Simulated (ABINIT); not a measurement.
Runs of ABINIT 10.8.3 (patched build) on SrC2. It takes space group I4/mmm (No. 139, tetragonal). Conventional cell: a = 4.114 Å, b = 4.114 Å, c = 6.766 Å, α = 90.00°, β = 90.00°, γ = 90.00°. Around Sr (site symmetry 4/mmm) lie 10 C at 2.79 to 2.97 Å. C (site symmetry 4mm) has 1 C at 1.19 Å as nearest neighbours. 

```csv
task,level,potentials or basis,cell,cutoff (eV),cell freedom (optcell),optimiser (ionmov),cutoff smearing ecutsm (Ha),force stop (Ha/bohr),fine-grid cutoff,gap on the mesh (eV),pressure (GPa),relaxed volume (Å³/atom)
relaxation of cell and atoms,PBEsol,"unnamed-code PAW PBE default generated set, frozen core",relaxed,419,2,2,0.5,2e-05,838.111 eV,1.50,0.0,18.44
single point,LDA,PseudoDojo NC SR LDA v0.4.1 standard,as given,844,-,-,-,-,-,(b),-,-
single point,PBEsol,"unnamed-code PAW PBE default generated set, frozen core",cell relaxed,419,-,-,-,-,838.111 eV,1.50,(a),-
single point,LDA,PseudoDojo NC SR LDA v0.4.1 standard,cell relaxed,1116,-,-,-,-,-,1.34,-0.1,-
relaxation of cell and atoms,LDA,PseudoDojo NC SR LDA v0.4.1 standard,relaxed,1116,2,2,0.5,2e-05,-,1.34,0.0,17.76
```

Alike in all rows: no spin polarisation; k mesh 7 × 7 × 7; smearing fermi-dirac 0.05 eV.

Question: Estimate the missing entries.

Answer: (a) -0.2; (b) 1.84.

Caveats: an odd mesh through Γ misses points on the zone boundary, where band edges often lie; the atomic spheres overlap (some runs); the PAW data sets were made with another functional, which shifts forces and pressure a little (some runs); forces of over 1 eV/Å show positions far from the minimum, so gaps and moduli don't describe the material at rest (some runs).

A k mesh can miss the band edges, and the runs leave out spin-orbit coupling on Sr.

Wall-clock times with 3 atoms in the input: PBEsol single point, 21 s; LDA single point (2 runs), 8.3 to 37 s each; PBEsol cell relaxation, 3.7 min; LDA cell relaxation, 9.7 min. They ran on 4 MPI ranks of various AMD EPYC and Intel Xeon processors. Launch command: `mpirun --bind-to none -np 4 abinit run.abi > log 2>&1`. The times give a sense of scale, and aren't a controlled comparison. The hosts were shared with other jobs.
